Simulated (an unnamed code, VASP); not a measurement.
One calculation of ZrB, two programs

```
Zr B
1.0
     0.00000    2.32500    2.32500
     2.32500    0.00000    2.32500
     2.32500    2.32500    0.00000
Zr B
1 1
Direct
  0.00000 0.00000 0.00000
  0.50000 0.50000 0.50000
```

Alike in both runs: task single point; functional LDA; k mesh 10 × 10 × 10; occupations fermi-dirac, width 0.05 eV; no spin polarisation.

|  | VASP | unnamed code |
| --- | --- | --- |
| version | VASP 6.6.1 | unnamed code |
| potentials or method | VASP PAW LDA potentials, release 64 (Zr_sv, B) | unnamed-code PAW |
| plane-wave cutoff (eV) | 520 | 420 |
| valence electrons in the cell | 15 | 15 |

```csv
,VASP,unnamed code,unnamed code less VASP
gap on the k mesh at the Fermi level (eV),none,none,-
pressure (GPa),25.5,25.1,-0.47
```

A gap of «none» marks a metal or a gap that the smearing closes.

Caveats: so large a pressure means that the cell lies far from this level's equilibrium, or that cutoff or potentials fall short (VASP); the PAW data sets come from PBE, with cores solved anew for the run's functional, which leaves a small shift of forces and pressure (unnamed code).

Time and hardware:

|  | VASP | unnamed code |
| --- | --- | --- |
| wall time | not given | 0.68 s |
| run on | 1 core | 2 threads |
| processor | Intel Xeon 6975P-C (Granite Rapids) | Arm Neoverse V1 |
| launch command | `mpirun -np 1 vasp_std > vasp.out` | `dft run input.yaml --threads 2 --pin off --max-ram 5632MiB --backend cpu --events-out ev --progress --plain --runs-dir out` |

Each time is that of a single run on a shared host, so it is rough. A time includes anything else that the run computed. The unnamed code was a development build. These times show the scale of the cost.
